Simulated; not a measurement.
## Gradients around a point defect in AlN with arsenic replacing N

Defect: arsenic replacing N, neutral cell, 32 atoms; a supercell of AlN (wurtzite type, P6_3mc) built from an entry of the Crystallography Open Database (COD), with the ions relaxed around the defect (PBE).

Space group P3m1 (No. 156); a = 6.2260, c = 9.9620 Å, γ = 120.00°.

```csv
site,Wyckoff,site symmetry,x,y,z
Al1,1a,3m.,0.0000,0.0000,0.9501
Al2,1a,3m.,0.0000,0.0000,0.4992
Al3,3d,.m.,0.0045,0.5022,0.0006
Al4,3d,.m.,0.9936,0.4968,0.5045
Al9,3d,.m.,0.1837,0.8163,0.2643
Al10,3d,.m.,0.1710,0.8290,0.7428
Al15,1c,3m.,0.6667,0.3333,0.2480
Al16,1c,3m.,0.6667,0.3333,0.7563
As,1a,3m.,0.0000,0.0000,0.1747
N18,1a,3m.,0.0000,0.0000,0.6943
N19,3d,.m.,0.0030,0.5015,0.1932
N20,3d,.m.,0.9931,0.4965,0.6905
N25,3d,.m.,0.1698,0.8302,0.4519
N26,3d,.m.,0.1725,0.8275,0.9293
N31,1c,3m.,0.6667,0.3333,0.4392
N32,1c,3m.,0.6667,0.3333,0.9469
```

One atom of each set is listed.

Level of theory: DFT, PBE, plane waves and PAW, scalar-relativistic, 420 eV cutoff, Γ-centred 4×4×2 k-points, Fermi–Dirac smearing 0.01 eV.

Conventions: |V_zz| ≥ |V_yy| ≥ |V_xx|, η = (V_xx − V_yy)/V_zz, C_Q = eQV_zz/h.

Moments used: Q(75As) = 311.0 mb; Q(27Al) = 146.6 mb; Q(14N) = 20.44 mb.

The last gradient column comes from a run on the pure host: its own cell of 4 atoms at the same lattice, PBE, 12×12×7 k-points, ions relaxed with PBE. Small differences can come from the two k-meshes. Its pressure is 4 GPa.

Task: List the sites by distance from the defect with their parameters.

Result: The run is not spin-polarised.

```tsv
site	atoms alike	distance (Å)	to the next image (Å)	V_zz (10²¹ V/m²)	η	C_Q (MHz)	V_zz (η) in the pure host
As	1	0.00	6.23	5.91	0.00	44.5	N -0.017 (0.00)
Al9	3	2.17	4.70	-0.56	0.72	-1.99	0.48 (0.00)
Al1	1	2.24	6.62	2.83	0.00	10.0	0.48 (0.00)
N26	3	3.07	5.30	-1.89	0.50	-0.932	-0.017 (0.00)
N19	3	3.12	3.12	-2.94	0.47	-1.45	-0.017 (0.00)
Al2	1	3.23	6.73	1.54	0.00	5.47	0.48 (0.00)
N25	3	3.31	5.48	-1.14	0.62	-0.564	-0.017 (0.00)
Al3	3	3.56	3.56	0.60	0.85	2.13	0.48 (0.00)
Al15	1	3.67	3.67	0.88	0.00	3.12	0.48 (0.00)
Al16	1	5.50	5.50	0.015	0.00	0.053	0.48 (0.00)
N20	3	5.74	5.74	-0.74	0.79	-0.368	-0.017 (0.00)
```

The nearest sites are listed, then the nearest (where missing) and the farthest of each element: 11 of 16 sites, with |V_zz| up to 0.79 on the others.

Against the pure host, among the host's own atoms, the gradient tensor moves most on N19 at 3.12 Å, by 2.95 along its most changed direction (V_zz from -0.017 to -2.94); on N20, the farthest listed (5.74 Å), it moves by 0.73. On Al9 the largest value lies along another axis than in the host, so the two V_zz can't be compared directly.

The impurity has 4 Al at 2.17–2.24 Å; also 1 Al at 3.23 Å.

The defect repeats with the cell of 32 atoms, so it feels its images. N19, Al3, Al15, Al16 and N20 lie about as near to a second image as to the first, so V_zz and η there (zeros too) aren't those beside a lone defect. The relaxation keeps the site symmetry 3m of the start, so the impurity can move only along its axis; a start off the site could end lower. The cell keeps the host's lattice, and with the defect in it the PBE pressure is 15 GPa. Where η is near 1 the sign of V_zz means little.

The relaxation (7 steps) took 67 s of wall time (67 s of CPU time) and 0.78 GiB at its peak, on 1 thread of AMD EPYC 9R14 (Zen 4) (x86_64; 4 cores open to the job, memory cap 3.0 GiB, no GPU), a shared host with a load of 0.1 a core.
